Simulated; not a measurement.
## Strain response of ZnS

These are results of DFT r2SCAN, scalar-relativistic, plane waves, PAW, not measurements. (500 eV cutoff, 6×6×4 k-mesh, Gaussian smearing of 0.02 eV, no spin polarisation)

The relaxed crystal:

```xyz
4
Lattice="3.8065 0.0000 0.0000 -1.9033 3.2965 0.0000 0.0000 0.0000 6.2448" Properties=species:S:1:pos:R:3 pbc="T T T"
Zn    0.0000    2.1977    0.0021
Zn    1.9033    1.0988    3.1246
S     0.0000    2.1977    2.3397
S     1.9033    1.0988    5.4621
```

Deformation: all cell vectors scaled alike, the atoms relaxed, all within the symmetry that the strain leaves. Energies are extrapolated to zero smearing. Gaps are generalised Kohn–Sham gaps over the whole zone.

```
strain (%)  ΔE (meV/atom) a (Å) b (Å) c (Å) gap (eV)
      -3.0           42.9  3.692  3.692  6.057      3.22
      -2.0           18.4  3.730  3.730  6.120      3.07
      -1.0            4.4  3.768  3.768  6.182      2.92
      +0.0            0.0  3.807  3.807  6.245      2.78
      +1.0            4.2  3.845  3.845  6.307      2.64
      +2.0           16.2  3.883  3.883  6.370      2.50
      +3.0           35.2  3.921  3.921  6.432      2.37
```

(1) What stiffness (1/V) d²E/dε² at zero strain does a cubic fit over all points give?

(2) How fast does the gap move with strain on either side?

Results:

(1) A cubic fit gives (1/V) d²E/dε² = 709 GPa at zero strain (nine times the bulk modulus at fixed shape).

(2) -144 meV per percent on the compressed side and -141 meV per percent on the stretched side; it is direct at -1.0 %, direct at zero and direct at +1.0 %.

Cost: 14 of the runs behind this (inputs of 4 atoms) took 10 to 27 s of wall time each (median 18 s), on one thread of Arm Neoverse V1 or Intel Xeon Platinum 8259CL (Skylake/Cascade Lake). Of these: r2SCAN single point, 10 s; r2SCAN relaxation (6 runs), 17 to 27 s each. This isn't a like-for-like benchmark. The hosts were shared with other jobs. The program was a development build.
